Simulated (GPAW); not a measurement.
# TiSe2 (P-3m1) in GPAW: single point with PBE

Aim: the single point of TiSe2 with PBE.

The COD entry that gives the cell may itself be a prediction, so a difference from it is no test against experiment.

Program: GPAW 26.7.0. These are calculated values, not measurements. Logs are shortened: lines on timing, memory, paths and dates and some standing lists are left out, and cuts for length are marked. The log counts tension as positive stress, the text compression.

## Step 1: The crystal as given

It takes space group P-3m1 (No. 164, trigonal). The conventional cell has a = 3.536 Å, b = 3.536 Å, c = 6.004 Å, α = 90.00°, β = 90.00°, γ = 120.00°. Se (site symmetry 3m) has 3 Ti at 2.55 Å as nearest neighbours. Around Ti (site symmetry -3m) lie 6 Se at 2.55 Å.

## Step 2: Single point, PBE

Input file run.py:

```python
from ase.io import read
from gpaw import PW
from gpaw.dft import DFT

atoms = read('POSCAR')

dft = DFT(atoms,
          mode=PW(600),
          xc='PBE',
          kpts={'size': (9, 9, 5), 'gamma': True},
          occupations={'name': 'fermi-dirac', 'width': 0.05},
          nbands=24,
          convergence={'density': 1e-05, 'energy': 1e-05},
          maxiter=150,
          txt='gpaw.txt')
print(f'Energy: {dft.calculate_energy():.6f} eV')
print('Forces (eV/A):')
print(dft.calculate_forces().round(4))
print('Stress (eV/A^3):', dft.calculate_stress().round(6))
dft.write_gpw_file('gs.gpw')
```

Input file POSCAR:

```
TiSe2
1.0
    3.5360000000      0.0000000000      0.0000000000
   -1.7680000000      3.0622658278      0.0000000000
    0.0000000000      0.0000000000      6.0040000000
Se Ti
2 1
Direct
    0.6666666667      0.3333333333      0.7448000000
    0.3333333333      0.6666666667      0.2552000000
    0.0000000000      0.0000000000      0.0000000000
```

Potentials or basis: GPAW PAW data sets (gpaw-data 1.2.1), pw.

The run is started by

```
> OMP_NUM_THREADS=1 python run.py
```

gpaw.txt:

```text
Diagonalizing LCAO Hamiltonian
Converting LCAO to pw mode

            Se

         Se

       Ti

Atoms  # Å, Bohr magnetons
|   | symbol |         x |        y |        z |    initial magnetic moments |
|---|--------|-----------|----------|----------|-----------------------------|
| 0 |     Se |  1.768000 | 1.020755 | 4.471779 | ( 0.0000,  0.0000,  0.0000) |
| 1 |     Se | -0.000000 | 2.041511 | 1.532221 | ( 0.0000,  0.0000,  0.0000) |
| 2 |     Ti |  0.000000 | 0.000000 | 0.000000 | ( 0.0000,  0.0000,  0.0000) |

Unit cell  # Å
| periodic |         x |        y |        z |  lengths |     angles |
|----------|-----------|----------|----------|----------|------------|
|      yes |  3.536000 | 0.000000 | 0.000000 | 3.536000 |  90.000000 |
|      yes | -1.768000 | 3.062266 | 0.000000 | 3.536000 |  90.000000 |
|      yes |  0.000000 | 0.000000 | 6.004000 | 6.004000 | 120.000000 |

Number of symmetries: 12
Symmetry operations  # r_c * U_cc + t_c -> r_c
|    | kind |            matrix            |
|----|------|------------------------------|
|  0 |  σ   |  1, 1, 0,  0,-1, 0,  0, 0, 1 |
|  1 |  S6  |  1, 1, 0, -1, 0, 0,  0, 0,-1 |
|  2 |  E   |  1, 0, 0,  0, 1, 0,  0, 0, 1 |
|  3 |  C2  |  1, 0, 0, -1,-1, 0,  0, 0,-1 |
|  4 |  C2  |  0, 1, 0,  1, 0, 0,  0, 0,-1 |
|  5 |  C3  |  0, 1, 0, -1,-1, 0,  0, 0, 1 |
|  6 |  S6  |  0,-1, 0,  1, 1, 0,  0, 0,-1 |
|  7 |  σ   |  0,-1, 0, -1, 0, 0,  0, 0, 1 |
|  8 |  σ   | -1, 0, 0,  1, 1, 0,  0, 0, 1 |
|  9 |  i   | -1, 0, 0,  0,-1, 0,  0, 0,-1 |
| 10 |  C3  | -1,-1, 0,  1, 0, 0,  0, 0, 1 |
| 11 |  C2  | -1,-1, 0,  0, 1, 0,  0, 0,-1 |

BZ-sampling:
  Number of BZ points: 405
  Number of IBZ points: 50

  Monkhorst-Pack size: [9, 9, 5]
  Monkhorst-Pack shift: [0, 0, 0]

K-points  # in reciprocal-cell coordinates
|     |                                coordinates |     weight |
|-----|--------------------------------------------|------------|
|   0 | (  0.00000000,   0.00000000,   0.00000000) | 0.00246914 |
|   1 | (  0.00000000,   0.00000000,   0.20000000) | 0.00493827 |
|   2 | (  0.00000000,   0.00000000,   0.40000000) | 0.00493827 |
|   3 | (  0.11111111,   0.00000000,  -0.40000000) | 0.01481481 |
|   4 | (  0.11111111,   0.00000000,  -0.20000000) | 0.01481481 |
|   5 | (  0.11111111,   0.00000000,   0.00000000) | 0.01481481 |
|   6 | (  0.11111111,   0.00000000,   0.20000000) | 0.01481481 |
|   7 | (  0.11111111,   0.00000000,   0.40000000) | 0.01481481 |
|   8 | (  0.22222222,  -0.11111111,   0.00000000) | 0.01481481 |
|   9 | (  0.22222222,  -0.11111111,   0.20000000) | 0.02962963 |
| ... |                                            |            |
|  49 | (  0.44444444,   0.44444444,   0.40000000) | 0.02962963 |

Plane wave coefficients: 2193
Cutoff: 600.0 eV

Spin-components: 1 (collinear spins)
Bands:           24
Projectors:      16
Spin-degeneracy: 2
Datatype:        complex128

Parallelization:
  kpt:    1
  domain: 1
  band:   1

Density:
  Valence electrons: 24.0
  Components: 1
  Grid points: [20 20 35]
  Charge: 0.0  # |e|

Potential:
  Grid points: [20 20 35]

species:
  Se:
    name:    Selenium
    Z:       34.0
    valence: 6
    core:    28
    charge:  0.0  # [|e|]
    compensation charges:
      type: gauss
      rc: 0.27  # [Å]
      lmax: 2
    cutoffs:
      filter: 1.77  # [Å]
      core: 2.67  # [Å]
    projectors
    | kind |    occ | energy [eV] | rcut [Å] |
    |------|--------|-------------|----------|
    |   4s |  2.000 |     -17.277 |    0.847 |
    |   4p |  4.000 |      -6.512 |    1.005 |
    |    s |        |       9.935 |    0.847 |
    |    p |        |      20.699 |    1.005 |
    |    d |        |       0.000 |    0.847 |

    Using partial waves for Se as LCAO basis

  Ti:
    name:    Titanium
    Z:       22.0
    valence: 12
    core:    10
    charge:  0.0  # [|e|]
    compensation charges:
      type: gauss
      rc: 0.38  # [Å]
      lmax: 2
    cutoffs:
      filter: 2.23  # [Å]
      core: 1.02  # [Å]
    projectors
    | kind |    occ | energy [eV] | rcut [Å] |
    |------|--------|-------------|----------|
    |   3s |  2.000 |     -62.623 |    1.270 |
    |   4s |  2.000 |      -4.466 |    1.270 |
    |   3p |  6.000 |     -38.862 |    1.058 |
    |   4p |  0.000 |      -1.466 |    1.058 |
    |   3d |  2.000 |      -4.258 |    1.058 |
    |    d |        |      22.953 |    1.058 |

    Using partial waves for Ti as LCAO basis

Reference energy: -155431.078543  # eV

eigensolver:
  PPCG
  Converge bands: occupied
  niter=2

density mixing:
  MSR1-Mixer
  Pratt-step length: 0.05
  Maximum mixing coefficient: 0.75
  Old densities: 10
  SVD Regularization: 0.005
  Good broyden scale: 1.0
  Trust region scale: 1.0
  Backstep threshold: 4.0
  History deletion threshold: 6.0
  Fourier metric: weight=20.0, sigma=0.015

occupation numbers:
  Fermi-Dirac:
    width: 0.0500  # eV

poisson solver:
  ecut: 4800.0  # eV

xc functional:
  name: PBE with 2 nearest neighbor stencil

convergence criteria:
- Maximum integral of absolute [dens]ity change: 1e-05 electrons / valence electron
- Maximum [total energy] change in last 3 cyles: 1e-05 eV / valence electron
- Maximum integral of absolute [eigenst]ate change: 4e-08 eV^2 / valence electron
maximum number of iterations: 150

SCF iterations
|iter     | |      energy | eigst |  dens |
|---------|-|-------------|-------|-------|
|iter:   1| |  -17.372291 | -0.10 |       |
|iter:   2| |  -17.241884 | -2.46 | -1.14 |
|iter:   3| |  -17.000108 | -2.05 | -1.20 |
|iter:   4| |  -16.989994 | -2.73 | -1.50 |
|iter:   5| |  -16.998892 | -3.29 | -1.84 |
|iter:   6| |  -16.993977 | -4.02 | -2.12 |
|iter:   7| |  -16.993989 | -5.69 | -3.07 |
|iter:   8| |  -16.993993c| -6.25 | -3.50 |
|iter:   9| |  -16.993993c| -7.62c| -4.27 |
|iter:  10| |  -16.993993c| -8.12c| -4.96 |
|iter:  11| |  -16.993993c| -8.66c| -5.61c|
SCF steps: 11
Energy contributions relative to reference atoms: (reference = -155431.078543)

Energy contributions:
  Kinetic:          24.872808
  Coulomb:         -25.901030
  Zero:              0.014978
  External:          0.000000
  Xc:              -15.977544
  Entropy:          -0.006410
  Spinorbit:         0.000000
  ----------------------------
  Free energy:     -16.997198
  Extrapolated:    -16.993993

Forces  # eV/Ang
|        x |       y |        z |
|----------|---------|----------|
|  0.00000 | 0.00000 | -0.10060 |  # Se   0
| -0.00000 | 0.00000 |  0.10060 |  # Se   1
| -0.00000 | 0.00000 |  0.00000 |  # Ti   2

Stress tensor  # eV/Ang^3
|         x |         y |         z |
|-----------|-----------|-----------|
| -0.006387 | -0.000000 |  0.000000 |
| -0.000000 | -0.006387 |  0.000000 |
|  0.000000 |  0.000000 | -0.013640 |

Writing to gs.gpw (mode='')

  __  _  _
 | _ |_)|_||  |
 |__||  | ||/\| - 26.7.0

Input parameters:
  mode=PW(ecut=600.0),
  convergence={'density': 1e-05, 'energy': 1e-05},
  kpts=MonkhorstPack(size=(9, 9, 5), gamma=True),
  maxiter=150,
  nbands=24,
  occupations=Occupations(name='fermi-dirac', width=0.05),
  xc=XC(name='PBE')
# Writing to gs.gpw (mode='')
```

Wall time 44 s (1 thread of Arm Neoverse V1, shared host); peak memory 0.21 GiB.

What came out:

```yaml
Free_energy: -16.9972 eV
Pressure: 1.4 GPa
Largest_force: 0.101 eV/Å
Band_gap_on_the_k_mesh: none (metal or under the smearing width)
```

Forces in eV/Å, atoms in the order of the input:
```
Se   0.000  0.000 -0.101
Se   0.000  0.000  0.101
Ti   0.000  0.000  0.000
```

Stress tensor (GPa, compression positive):
```
1.02 0.00 0.00
0.00 1.02 0.00
0.00 0.00 2.19
```

Caveat: this functional lacks dispersion, which binds the layers, so the pressure and a relaxed spacing across them are unreliable.
